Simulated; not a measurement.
# Al (P-1): notebook, part 2 of 2

Earlier steps stand in the parts before.

### 3 Relaxation of cell and atoms, PBEsol+D4 (cell sheared at random, sigma 0.03, atoms nudged by 0.01 Å)

Input file input.yaml:

```yaml
crystal:
  lattice:
    - [-1.57590039, 1.65692361, 1.65798385]
    - [1.47947634, -1.59764145, 1.50227763]
    - [1.61445482, 1.63619588, -1.59870168]
  atoms:
    - { symbol: Al, position: [0.0, 0.0, 0.0] }
hamiltonian:
  xc: pbesol
  pseudopotentials: { kind: paw }
  dispersion: d4
kpoints:
  mp_grid: { grid: [11, 12, 12] }
scf:
  occupations: { method: fermi_dirac, width: 0.05 }
output:
  forces: true
  stress: true
  eigenvalues: true
relax:
  f_tol: 0.01
  max_steps: 40
  cell: { stress_tol: 0.05 }
```

Potentials or basis: built-in PAW.

The run is started by

```
dft run input.yaml --threads 2 --pin off --max-ram 5632MiB --backend cpu --events-out ev --progress --plain --runs-dir out
```

The program printed:

```text
Warning: RAYON_NUM_THREADS=2 ignored (pool sized by the plan → 2); use --threads N
Engine: dft, x86_64-unknown-linux-gnu
Pseudopotentials: kind: paw
Pseudopotential: Al, paw, valence charge 3, recommended cutoff 420 eV (normal), Al.paw
Functional definition: PBEsol
  exchange = pbesol_x
  correlation = pbesol_c
Crystal: 1 atoms, lattice volume = 16.076 Å³
Basis set: ecut = 420 eV, 325 PW (Γ), exchange–correlation on 40×36×40 points (8 copies of the dense FFT grid, shifted against one another)
Bands: 6, of which v1, the nominal top of the filled ones, is band 2 counted from 1 (1 counted from 0)
Symmetry: 2 space group operations
Space group: P-1 (ITA 2), of the structure as read, at distance tolerance 2.5e-5 Å
k-points: 794 of 1584
Non-local potential: Al, projectors of the file, l = 0: 2, l = 1: 2, l = 2: 1
PAW form: soft (Blöchl's): semilocal exchange-correlation on the pseudo side does not see the compensation charge
PAW frozen core: Al, regenerated for the run's functional, and the local potential with it (the file was generated under x = pbe(κ = 0.804, μ = 0.2195149727645171), c = pbe(β = 0.06672455060314922))
PAW one-centre angular grid: Al, 110 points (default); XC on 64 Gauss nodes
Initial density: superposition of atomic densities (neutral atoms: chi_scale 0, normalization atom), corrected by the library's trained network
Initial wavefunctions: pseudopotential atomic-orbital guess
Functional: x = pbesol(κ = 0.804, μ = 0.12345679012345678), c = pbesol(β = 0.046)
SCF iter   1: F=—  HF=-524.642962 eV  |F-HF|=—  |Δ(HF+E_count)|=         —  Δρ=5.97e-4  dr2=3.39e-5  ethr=1.77e-3  ⟨swp⟩=4.7  Hψ=42911  notcnv=0
preconditioner: auto → none  [metal: Δε(μ)=0.003 eV  Ē_g=13.449 eV  σ=0.050 eV  W_gap=0.02  n_scr=0 (ndim 8)  ℏωp=16.0 eV  f_vac=0.000  D(μ)=0.44/eV (n_scr^D=0)]
SCF iter   2: F=—  HF=-524.642972 eV  |F-HF|=—  |Δ(HF+E_count)|=   1.06e-5  Δρ=2.80e-4  dr2=6.21e-6  ethr=1.13e-6  ⟨swp⟩=1.8  Hψ=11955  notcnv=0  defer=4
iter 3 did not close the SCF: its close was put off for the readings that it lacked (scf_convergence_deferred on its scf_iter line)
SCF iter   3: F=-524.642973 eV  HF=-524.642973 eV  |F-HF|=7.56e-9  |Δ(HF+E_count)|=   2.44e-7  Δρ=2.07e-5  dr2=3.69e-8  ethr=2.07e-7  ⟨swp⟩=1.9  Hψ=5623  notcnv=0  defer=4
iter 4 did not close the SCF: its close was put off for the readings that it lacked (scf_convergence_deferred on its scf_iter line)
SCF iter   4: F=-524.642973 eV  HF=-524.642973 eV  |F-HF|=1.45e-10  |Δ(HF+E_count)|=   9.34e-9  Δρ=2.03e-6  dr2=4.95e-10  ethr=1.23e-9  ⟨swp⟩=1.1  Hψ=4579  notcnv=0  defer=4
iter 5 did not close the SCF: its close was put off for the readings that it lacked (scf_convergence_deferred on its scf_iter line)
SCF iter   5: F=-524.642973 eV  HF=-524.642973 eV  |F-HF|=4.43e-12  |Δ(HF+E_count)|=  1.01e-10  Δρ=1.97e-7  dr2=5.50e-12  ethr=1.65e-11  ⟨swp⟩=1.6  Hψ=5197  notcnv=0  defer=4
SCF iter   6: F=-524.642973 eV  HF=-524.642973 eV  |F-HF|=1.14e-13  |Δ(HF+E_count)|=  4.09e-12  Δρ=1.32e-8  dr2=1.61e-14  ethr=1.00e-12  ⟨swp⟩=1.8  Hψ=14621  notcnv=0
SCF 1 converged in 6 iterations: F = -524.642973 eV  dr2 = 1.61e-14
relax step   1: F+E_penalty+E_count = -524.64297256 eV  Δ(F+E_penalty+E_count) = +0.000e0 eV  max|allowed force component| = 0.000e0 eV/Å  Δτ_max = 0.0000 Å  P = +1.056 GPa  Ω = 16.076 Å³  (6 SCF iters, dr2 threshold 1.00e-7 eV, accepted)
Crystal: 1 atoms, lattice volume = 16.152 Å³
Basis set: ecut = 420 eV, 333 PW (Γ), exchange–correlation on 40×36×40 points (8 copies of the dense FFT grid, shifted against one another)
Initial density: handed on by an earlier stage of this run
Initial wavefunctions: those handed on with the density
iter 1 solved again at ethr=2.49e-5 eV; its pass at ethr=3.10e-3 eV (dr2=7.46e-4 eV) is discarded
SCF iter   1: F=—  HF=-524.654900 eV  |F-HF|=—  |Δ(HF+E_count)|=         —  Δρ=2.01e-3  dr2=7.26e-4  ethr=2.49e-5  ⟨swp⟩=1.0  Hψ=49138  notcnv=0
[... 127 lines left out ...]
SCF iter   1: F=—  HF=-524.762197 eV  |F-HF|=—  |Δ(HF+E_count)|=         —  Δρ=1.01e-4  dr2=1.41e-6  ethr=4.79e-8  ⟨swp⟩=2.0  Hψ=46764  notcnv=0
preconditioner: auto → none  [metal: Δε(μ)=0.015 eV  Ē_g=13.571 eV  σ=0.050 eV  W_gap=0.08  n_scr=0 (ndim 8)  ℏωp=16.2 eV  f_vac=0.000  D(μ)=0.28/eV (n_scr^D=0)]
SCF iter   2: F=—  HF=-524.762211 eV  |F-HF|=—  |Δ(HF+E_count)|=   1.32e-5  Δρ=4.66e-5  dr2=2.82e-7  ethr=4.70e-8  ⟨swp⟩=1.0  Hψ=4764  notcnv=0
SCF iter   3: F=-524.762210 eV  HF=-524.762210 eV  |F-HF|=8.94e-11  |Δ(HF+E_count)|=   1.50e-7  Δρ=1.90e-6  dr2=3.45e-10  ethr=3.33e-9  ⟨swp⟩=3.9  Hψ=16334  notcnv=0
SCF 14 converged in 3 iterations: F = -524.762210 eV  dr2 = 3.45e-10
relax step  14: F+E_penalty+E_count = -524.76221039 eV  Δ(F+E_penalty+E_count) = -1.230e-4 eV  max|allowed force component| = 0.000e0 eV/Å  Δτ_max = 0.0000 Å  P = +0.082 GPa  Ω = 15.796 Å³  energy of the carried Pulay correction = -1.184e-5 eV  (3 SCF iters, dr2 threshold 1.00e-7 eV, accepted)
Crystal: 1 atoms, lattice volume = 15.810 Å³
iter 1 solved again at ethr=2.89e-8 eV; its pass at ethr=3.10e-3 eV (dr2=8.68e-7 eV) is discarded
SCF iter   1: F=—  HF=-524.762201 eV  |F-HF|=—  |Δ(HF+E_count)|=         —  Δρ=6.80e-5  dr2=8.54e-7  ethr=2.89e-8  ⟨swp⟩=2.0  Hψ=45761  notcnv=0
preconditioner: auto → none  [metal: Δε(μ)=0.003 eV  Ē_g=13.560 eV  σ=0.050 eV  W_gap=0.01  n_scr=0 (ndim 8)  ℏωp=16.2 eV  f_vac=0.000  D(μ)=0.28/eV (n_scr^D=0)]
SCF iter   2: F=—  HF=-524.762214 eV  |F-HF|=—  |Δ(HF+E_count)|=   1.35e-5  Δρ=2.73e-5  dr2=1.35e-7  ethr=2.85e-8  ⟨swp⟩=1.0  Hψ=4764  notcnv=0
SCF iter   3: F=-524.762214 eV  HF=-524.762214 eV  |F-HF|=2.00e-10  |Δ(HF+E_count)|=   6.68e-8  Δρ=1.17e-6  dr2=1.67e-10  ethr=2.85e-9  ⟨swp⟩=3.1  Hψ=10288  notcnv=0
SCF 15 converged in 3 iterations: F = -524.762214 eV  dr2 = 1.67e-10
relax step  15: F+E_penalty+E_count = -524.76221421 eV  Δ(F+E_penalty+E_count) = -3.814e-6 eV  max|allowed force component| = 0.000e0 eV/Å  Δτ_max = 0.0000 Å  P = +0.002 GPa  Ω = 15.810 Å³  energy of the carried Pulay correction = -1.774e-5 eV  (3 SCF iters, dr2 threshold 8.56e-8 eV, accepted)
iter 1 solved again at ethr=3.46e-9 eV; its pass at ethr=3.10e-3 eV (dr2=1.04e-7 eV) is discarded
SCF iter   1: F=—  HF=-524.762220 eV  |F-HF|=—  |Δ(HF+E_count)|=         —  Δρ=4.74e-6  dr2=5.36e-10  ethr=3.46e-9  ⟨swp⟩=3.2  Hψ=56807  notcnv=0
SCF iter   2: F=—  HF=-524.762233 eV  |F-HF|=—  |Δ(HF+E_count)|=   1.38e-5  Δρ=2.31e-6  dr2=1.05e-10  ethr=1.79e-11  ⟨swp⟩=2.0  Hψ=6008  notcnv=0
SCF iter   3: F=-524.762233 eV  HF=-524.762233 eV  |F-HF|=1.48e-12  |Δ(HF+E_count)|=  1.52e-10  Δρ=1.98e-7  dr2=1.66e-12  ethr=1.00e-12  ⟨swp⟩=3.6  Hψ=17694  notcnv=0
SCF 16 converged in 3 iterations: F = -524.762233 eV  dr2 = 1.66e-12
relax step  16: F+E_penalty+E_count = -524.76223337 eV  Δ(F+E_penalty+E_count) = -1.917e-5 eV  max|allowed force component| = 0.000e0 eV/Å  Δτ_max = 0.0000 Å  P = +0.005 GPa  Ω = 15.810 Å³  stress off target by 2.03e-2 GPa  SCF on the basis re-selected at this cell (its energy is not comparable with the rows above)  (3 SCF iters)
basis re-selected at this cell: Δ(F+E_penalty+E_count) = -1.917e-5 eV, ΔP = +0.003 GPa vs the last step (what re-selecting the basis moved, of the pressure what is left beyond the Pulay correction that the steps carried, after the strain that the cell walked since its last selection, with what the two solves' SCF thresholds leave and, on support functions, any second-order correction that the steps lacked; it is no measure of the basis error at this ecutwfc). This SCF's stress stands 2.03e-2 GPa from its target on what of the cell is left free (relax.cell.stress_tol is 5.00e-2 GPa) and its largest allowed force component is 0.00e0 eV/Å (relax.f_tol is 1.00e-2 eV/Å): within both
SCF converged after 3 iterations
Free energy (F): -524.762233 eV
Harris-Foulkes:  -524.762233 eV  (|F-HF|=1.48e-12)
Internal energy: -524.759848 eV  (E = F + TS)
E sigma→0 (E₀):  -524.761041 eV
Entropy (-TS):   -0.002385 eV (-2.385 meV/atom)
Fermi energy:    8.297109 eV
--- Per-component energies (eV) ---
  E_band       = 11.380130
  E_kinetic    = 23.483107
  E_local      = 10.417521  (includes V_loc(G=0)·N_el)
  E_nonlocal   = 10.450899
  E_hartree    = 0.113107
  E_xc         = -39.684677
  E_vxc        = -29.518736  (∫ρ·V_xc dr)
  E_paw        = -454.783035  (= ΣΔE_a)
  E_vpaw       = -3.678871  (= ΣTr[D̂ρ^β])
  E_aug_tail   = -0.000002  (compensation charges beyond the density's cutoff)
  E_ewald      = -74.567451
  E_disp       = -0.208455  (pairwise vdW)
  E_core_change = 0.019139  (= ΣΔE_core)
  E_smearing   = -0.002385  (= −TS)
  E_closure    = 0.000000  (closes the sum)
  Σ components = -524.762233   (vs F -524.762233, Δ=0.00e0)
--- Forces (eV/Å), atoms counted from 1 ---
  atom   1  Al     0.00000000     0.00000000     0.00000000
  max |Σ_I F_I| component: 0.00e0 eV/Å
--- Stress (GPa, compression-positive) ---
        0.009063       0.009547      -0.006000
        0.009547       0.012129       0.006610
       -0.006000       0.006610      -0.006554
  P = ⅓ Tr σ = 0.0049 GPa (0.049 kbar)
--- Band table (eV; the first three rows and the last of 794) ---
  k-point 0: bands = ["-3.0846", "20.8873", "20.9488", "21.4206", "22.6639", "22.9733"]
  k-point 1: bands = ["-2.8927", "18.3324", "20.4342", "20.9460", "23.4081", "23.8095"]
  k-point 2: bands = ["-2.3186", "14.9392", "19.7624", "20.3064", "23.4027", "24.4911"]
  k-point 793: bands = ["1.3130", "8.0751", "15.0079", "17.3889", "20.7665", "23.0043"]
--- Relaxed structure (14 steps of the walk, 13 accepted, 2 SCFs on fresh bases) ---
  F+E_penalty+E_count = -524.76223337 eV   max|allowed force component| = 0.000e0 eV/Å   (the final SCF, on the basis selected at the relaxed cell)
  cell:  # Å, volume = 15.8095 Å³
    - [-1.395934763082048, 1.9631463378521252, 1.3838266288872068]
    - [1.4209468669406622, -1.974734443871911, 1.4405992059310857]
    - [1.4057549493701447, 1.9977678664136416, -1.4166160819157536]
  atoms:
    - { symbol: Al, position: [0.0, 0.0, 0.0] }
```

It took 68 s on 2 threads of Intel Xeon at 2.70GHz, shared host; peak memory 0.45 GiB.

What came out:

```yaml
Free_energy: -524.7622 eV
Relaxed_volume: 15.81 Å³/atom
Relaxed_cell: a = 2.778 Å, b = 2.827 Å, c = 2.824 Å, α = 119.97°, β = 90.01°, γ = 119.49°
Space_group_after_relaxing_to_0.05_Å: I4/mmm (No. 139)
Energy_gained_by_relaxing: 119.3 meV/atom
Ionic_steps: 15
Pressure_after_relaxing: 0.0 GPa
Band_gap_on_the_k_mesh: none (metal or under the smearing width)
```

Step by step:
| step | energy change (eV) | largest force (eV/Å) | volume (Å³) |
| --- | --- | --- | --- |
| 1 | 0.0000 | 0.0000 | 16.08 |
| 2 | -0.0117 | 0.0000 | 16.15 |
| 3 | -0.0349 | 0.0000 | 16.03 |
| 4 | -0.0682 | 0.0000 | 15.97 |
| 5 | -0.0978 | 0.0000 | 16.02 |
| 6 | -0.1060 | 0.0000 | 15.34 |
| 7 | -0.1120 | 0.0000 | 15.79 |
| 8 | -0.1135 | 0.0000 | 15.77 |
| 9 | -0.1142 | 0.0000 | 15.77 |
| 10 | -0.1143 | 0.0000 | 15.77 |
| 11 | -0.1143 | 0.0000 | 15.77 |
| 12 | -0.1191 | 0.0000 | 15.77 |
| 13 | -0.1192 | 0.0000 | 15.80 |
| 14 | -0.1192 | 0.0000 | 15.81 |
| 15 | -0.1193 | 0.0000 | 15.81 |

Final structure:
```
CELL_PARAMETERS angstrom
-1.39593 1.96315 1.38383
1.42095 -1.97473 1.44060
1.40575 1.99777 -1.41662
ATOMIC_POSITIONS crystal
Al 0.00000 0.00000 0.00000
```

Caveat: the plane-wave basis is chosen anew once the cell has moved, so the energies of steps on either side of that aren't comparable; pairwise dispersion overbinds metals, which lowers pressure and volume; the PAW data sets come from PBE, with cores solved anew for the run's functional, which leaves a small shift of forces and pressure.

### 4 Relaxation of cell and atoms, RPBE+D3(BJ) (cell sheared at random, sigma 0.03, atoms nudged by 0.01 Å)

Edit input.yaml of step 3 so:

```diff
@@ -8,5 +8,5 @@
 hamiltonian:
-  xc: pbesol
+  xc: rpbe
   pseudopotentials: { kind: paw }
-  dispersion: d4
+  dispersion: d3bj
 kpoints:
```

The run is started by

```
dft run input.yaml --threads 2 --pin off --max-ram 5632MiB --backend cpu --events-out ev --progress --plain --runs-dir out
```

Wall time 67 s (2 threads of Intel Xeon at 2.70GHz, shared host); peak memory 0.46 GiB.

The run converged. Its results:

| Quantity | Value |
| --- | --- |
| Free energy | -542.4340 eV |
| Relaxed volume | 13.49 Å³/atom |
| Relaxed cell | a = 2.647 Å, b = 2.681 Å, c = 2.673 Å, α = 119.90°, β = 90.00°, γ = 119.74° |
| Space group after relaxing (to 0.05 Å) | I4/mmm (No. 139) |
| Energy gained by relaxing | 293.5 meV/atom |
| Ionic steps | 16 |
| Pressure after relaxing | 0.0 GPa |
| Band gap on the k mesh | none (metal or under the smearing width) |

The path:
```
step  energy change (eV)  largest force (eV/Å)  volume (Å³)
   1              0.0000                0.0000        16.08
   2             -0.1348                0.0000        14.45
   3             -0.1696                0.0000        13.40
   4             -0.1794                0.0000        13.44
   5             -0.2169                0.0000        13.57
   6             -0.2616                0.0000        13.44
   7             -0.2875                0.0000        13.43
   8             -0.2888                0.0000        13.41
   9             -0.2915                0.0000        13.45
  10             -0.2921                0.0000        13.49
  11             -0.2921                0.0000        13.48
  12             -0.2921                0.0000        13.48
  13             -0.2935                0.0000        13.48
  14             -0.2935                0.0000        13.49
  15             -0.2935                0.0000        13.49
  16             -0.2935                0.0000        13.49
```

Final structure:
```xyz
1
Lattice="-1.3312 1.8716 1.3157 1.3493 -1.8766 1.3587 1.3318 1.8902 -1.3412" Properties=species:S:1:pos:R:3 pbc="T T T"
Al    0.0000    0.0000    0.0000
```

Levels at points of the mesh, in eV from the Fermi level:
```
             k point  band 1  band 2  band 3  band 4
  (0.00, 0.00, 0.00)  -12.55   13.65   13.65   14.02
 (0.00, 0.00, -0.50)   -5.43   -4.67   12.20   12.75
 (0.00, -0.50, 0.00)   -3.52   -1.85    5.40    6.70
(0.00, -0.50, -0.50)   -5.43   -4.67   12.20   12.75
```

Caveat: the volume moved by over 15 %; the plane-wave basis is chosen anew once the cell has moved, so the energies of steps on either side of that aren't comparable; pairwise dispersion overbinds metals, which lowers pressure and volume; the PAW data sets come from PBE, with cores solved anew for the run's functional, which leaves a small shift of forces and pressure.

### 5 Summary

| level | gap on the mesh (eV) | pressure (GPa) | relaxed volume (Å³/atom) |
| --- | --- | --- | --- |
| PBEsol+D3(BJ) | none | 0.0 | 15.56 |
| PBEsol+D4 | none | 0.0 | 15.81 |
| RPBE+D3(BJ) | none | 0.0 | 13.49 |

Alike in all rows: task relaxation of cell and atoms; potentials or basis built-in PAW; no spin polarisation; cell relaxed from: cell sheared at random, sigma 0.03, atoms nudged by 0.01 Å; k mesh 11 × 12 × 12; cutoff (eV) 420; smearing fermi-dirac 0.05 eV.

Caveats: the plane-wave basis is chosen anew once the cell has moved, so the energies of steps on either side of that aren't comparable; pairwise dispersion overbinds metals, which lowers pressure and volume; the PAW data sets come from PBE, with cores solved anew for the run's functional, which leaves a small shift of forces and pressure; the volume moved by over 15 % (some runs).

Total energies depend on the potentials used, so only differences within one code and one set of settings carry meaning.
